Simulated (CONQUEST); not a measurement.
TaAl3:

```
Ta Al
1.0
     3.84120    0.00000    0.00000
     0.00000    3.84120    0.00000
     0.00000    0.00000    8.54020
Ta Al
2 6
Cartesian
  0.0000 0.0000 4.2701
  1.9206 1.9206 0.0000
  0.0000 1.9206 6.4052
  1.9206 0.0000 2.1351
  0.0000 1.9206 2.1351
  1.9206 0.0000 6.4052
  0.0000 0.0000 0.0000
  1.9206 1.9206 4.2701
```

```yaml
Program: CONQUEST 1.3
Task: single point
Functional: PBEsol
Potentials_or_basis: PseudoDojo NC PBEsol, DZP, grid cutoff 120 Ha
k_mesh: 7 × 7 × 3
Occupations: fermi-dirac, width 0.05 eV
Spin: no spin polarisation
```

On this cell: pressure -1.1 GPa; largest force under 0.003 eV/Å; band gap on the k mesh none (metal or under the smearing width).

The same run follows on a disturbed copy (atoms moved at random, drawn with an rms of 0.05 Å):

```
Ta Al
1.0
     3.84120    0.00000    0.00000
     0.00000    3.84120    0.00000
     0.00000    0.00000    8.54020
Ta Al
2 6
Direct
  0.49192 0.50277 0.99335
  0.99192 0.00277 0.49335
  0.49824 0.00463 0.24899
  0.99824 0.50463 0.74899
  0.01766 0.49712 0.24773
  0.51766 0.99712 0.74773
  0.49960 0.49118 0.49489
  0.99960 0.99118 0.99489
```

Q: What does the disturbed cell give?

A: The energy (extrapolated to zero smearing) moves by +12.6 meV/atom; pressure -0.5 GPa; largest force 0.741 eV/Å; band gap on the k mesh none (metal or under the smearing width).

Forces on the atoms (eV/Å):
```
Ta   0.506 -0.390  0.375
Ta   0.506 -0.390  0.375
Al   0.245 -0.186 -0.316
Al   0.245 -0.186 -0.316
Al  -0.600  0.164 -0.206
Al  -0.600  0.164 -0.206
Al  -0.158  0.412  0.143
Al  -0.158  0.412  0.143
```

Stress tensor (GPa, compression positive):
```
-0.72 -0.20  0.53
-0.20 -0.96  0.16
 0.53  0.16  0.04
```

Caveats: the box holds several primitive cells, so bands are folded and the points are those of the box's own zone; the basis of atomic orbitals isn't converged, which shifts pressures, moduli and gaps.

Time and hardware: of two timed runs behind this (PBEsol single point), the shorter needed 2.4 min of wall time and the longer 2.9 min, on one thread of Intel Xeon Platinum 8375C (Ice Lake). Launch command: `OMP_NUM_THREADS=1 Conquest`. The hosts were shared with other jobs.
